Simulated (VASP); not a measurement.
Here is a VASP 6.6.1 calculation.

Contents of INCAR:

```
SYSTEM = GaSe
PREC = Accurate
ENCUT = 520
EDIFF = 1E-8
ISMEAR = 0
SIGMA = 0.02
LREAL = .FALSE.
LASPH = .TRUE.
NELM = 80
ALGO = Fast
ISIF = 2
LWAVE = .FALSE.
LCHARG = .FALSE.
LEFG = .TRUE.
```

The input KPOINTS:

```
Automatic mesh
0
G
  6 6 2
  0 0 0
```

The input POSCAR:

```
GaSe
1.0
    3.7420000000      0.0000000000      0.0000000000
   -1.8710000000      3.2406670610      0.0000000000
    0.0000000000      0.0000000000     15.9190000000
Se Ga
4 4
Direct
    0.6666666667      0.3333333333      0.4000000000
    0.3333333333      0.6666666667      0.9000000000
    0.6666666667      0.3333333333      0.1000000000
    0.3333333333      0.6666666667      0.6000000000
    0.6666666667      0.3333333333      0.8230000000
    0.3333333333      0.6666666667      0.3230000000
    0.6666666667      0.3333333333      0.6770000000
    0.3333333333      0.6666666667      0.1770000000
```

Potentials or basis: VASP PAW LDA potentials, release 64 (Se, Ga_d).

Launch:

```console
$ cat potpaw_LDA.64/Se/POTCAR potpaw_LDA.64/Ga_d/POTCAR > POTCAR
$ mpirun -np 1 vasp_std > vasp.out
```

Problem. What does it give for the pressure?

Solution. -1.6 GPa.

Problem. Predict the largest force.

Solution. 1.226 eV/Å.

Stress tensor (GPa, compression positive):
```
-2.41  0.00  0.00
 0.00 -2.41  0.00
 0.00  0.00  0.01
```

Caveat: forces of over 1 eV/Å show positions far from the minimum, so gaps and moduli don't describe the material at rest.

Cost: the VASP run behind this (8 atoms in its input) took 2.6 min (wall time) on one MPI rank of Intel Xeon Platinum 8488C (Sapphire Rapids). The host was shared with other jobs, which can slow a run.
